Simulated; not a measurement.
Input and command of a plane-wave DFT calculation:

```yaml
crystal:
  lattice:
    - [0.0, 2.7943275493, 2.7943275493]
    - [2.7943275493, 0.0, 2.7943275493]
    - [2.7943275493, 2.7943275493, 0.0]
  atoms:
    - { symbol: P, position: [0.0, 0.0, 0.0] }
    - { symbol: Ir, position: [0.25, 0.25, 0.25] }
    - { symbol: Ir, position: [0.75, 0.75, 0.75] }
basis:
  ecutwfc: 420
kpoints:
  mp_grid: { grid: [14, 14, 14] }
hamiltonian:
  xc: pbe
scf:
  occupations: { method: gaussian, width: 0.1 }
output:
  forces: true
  stress: true
  eigenvalues: true
relax:
  adjacent_minimum: "off"
  f_tol: 0.005
  max_steps: 80
  cell: { stress_tol: 0.05 }
```

```bash
dft run input.yaml --threads 2 --pin off --max-ram 5120MiB --backend cpu --events-out ev --progress --plain --runs-dir out
```

Processor: Arm Neoverse V2, 2 threads, on a host shared with other jobs.

Question: How long does it run, and how much memory does it take?

Answer: About 9.8 s on 2 threads of Arm Neoverse V2, with other jobs on the host, peak memory 0.39 GiB. It solves 24 bands at 104 k points (the mesh reduced by the symmetry that the task leaves, which can be less than the crystal's) with about 869 plane waves (on the last cell), in 25 SCF iterations over 4 ionic steps.
